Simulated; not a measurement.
**NiCl2, relaxation**

Run with:

```bash
dft run input.yaml --threads 2 --pin off --max-ram 4096MiB --backend cpu --events-out ev --progress --plain --runs-dir out
```

input.yaml:

```yaml
crystal:
  lattice:
    - [0.0, 2.00638835, 11.57385916]
    - [3.47515099, 0.0, 0.0]
    - [0.0, -2.00637837, 5.78692958]
  atoms:
    - { symbol: Ni, position: [0.0, 0.0, 0.0] }
    - { symbol: Ni, position: [0.5, 0.5, 0.0] }
    - { symbol: Cl, position: [0.2551, 0.0, 0.2551] }
    - { symbol: Cl, position: [0.7551, 0.5, 0.2551] }
    - { symbol: Cl, position: [0.2449, 0.5, 0.7449] }
    - { symbol: Cl, position: [0.7449, 0.0, 0.7449] }
kpoints:
  mp_grid: { grid: [3, 5, 6], shift: [0, 0, 0] }
magnetization:
  spin_polarized: true
scf:
  occupations: { method: fermi_dirac, width: 0.067 }
  lower_state_search: "off"
hamiltonian:
  pseudopotentials: { kind: paw }
  xc: lda
  hubbard:
    projectors: all-electron-ortho-atomic
    sites: [{ species: Ni, l: d, u_eff: 5.34 }]
basis:
  ecutwfc: 420
  fft_grid_basis: typed
relax:
  max_steps: 80
  f_tol: 0.03
output:
  forces: true
  stress: true
  eigenvalues: true
  bader: true
  populations: true
  elf: true
  write_potential: true
  volumetric_format: npy
  dos:
    e_range: [-12, 8]
    de: 0.05
    projected: { site_lists: { Cl: [Cl], Ni: [Ni] } }
checkpoint:
  read: saved_state
```

Origin of the cell: a database entry, scaled a little.

The saved state is a converged single point of the same cell, with its larger moments on Ni1 up, Ni2 up.

Steps:

```json
{"step": "1", "ΔF (meV/atom)": "0.0", "max force component (eV/Å)": "0.681", "SCF iterations": "11", "step was": "accepted"}
{"step": "2", "ΔF (meV/atom)": "-18.9", "max force component (eV/Å)": "0.104", "SCF iterations": "7", "step was": "accepted"}
{"step": "3", "ΔF (meV/atom)": "-19.4", "max force component (eV/Å)": "0.001", "SCF iterations": "7", "step was": "accepted"}
```

Step 1, with forces in eV/Å:

```xyz
6
Lattice="0.000 2.006 11.574 3.475 0.000 0.000 0.000 -2.006 5.787" Properties=species:S:1:pos:R:3:forces:R:3 pbc="T T T" step=1
Ni    0.000    0.000    0.000    0.000    0.000    0.000
Ni    1.738    1.003    5.787    0.000    0.000    0.000
Cl    0.000    0.000    4.429    0.000    0.000    0.681
Cl    1.738    1.003   10.216    0.000    0.000    0.681
Cl    1.738   -1.003    7.145    0.000    0.000   -0.681
Cl    0.000    0.000   12.932    0.000    0.000   -0.681
```

Step 2, with forces in eV/Å:

```xyz
6
Lattice="0.000 2.006 11.574 3.475 0.000 0.000 0.000 -2.006 5.787" Properties=species:S:1:pos:R:3:forces:R:3 pbc="T T T" step=2
Ni    0.000    0.000    0.000    0.000    0.000    0.000
Ni    1.738    1.003    5.787    0.000    0.000    0.000
Cl    0.000    0.000    4.500    0.000    0.000    0.104
Cl    1.738    1.003   10.287    0.000    0.000    0.104
Cl    1.738   -1.003    7.074    0.000    0.000   -0.104
Cl    0.000    0.000   12.861    0.000    0.000   -0.104
```

Step 3, with forces in eV/Å:

```xyz
6
Lattice="0.000 2.006 11.574 3.475 0.000 0.000 0.000 -2.006 5.787" Properties=species:S:1:pos:R:3:forces:R:3 pbc="T T T" step=3
Ni    0.000    0.000    0.000    0.000    0.000    0.000
Ni    1.738    1.003    5.787    0.000    0.000    0.000
Cl    0.000    0.000    4.512    0.000    0.000   -0.001
Cl    1.738    1.003   10.299    0.000    0.000   -0.001
Cl    1.738   -1.003    7.062    0.000    0.000    0.001
Cl    0.000    0.000   12.849    0.000    0.000    0.001
```

* Free energy lowered by: 19.4 meV/atom
* Final pressure: -2.26 GPa
* Relaxation steps listed: 3
* Site moments at the end (small spheres, which read low): Ni1 +1.6, Ni2 +1.6 μB
* Total moment: 4.00 μB

Caveats: the SCF threshold is looser than advised for a stress; the magnetic state was chosen at the start cell and may not be the lowest after relaxing; the relaxation held the start's symmetry, so the end may be a saddle point.

It ran for 63 s on 2 threads of Arm Neoverse V1, on a shared host, peak memory 0.61 GiB, from a saved density.
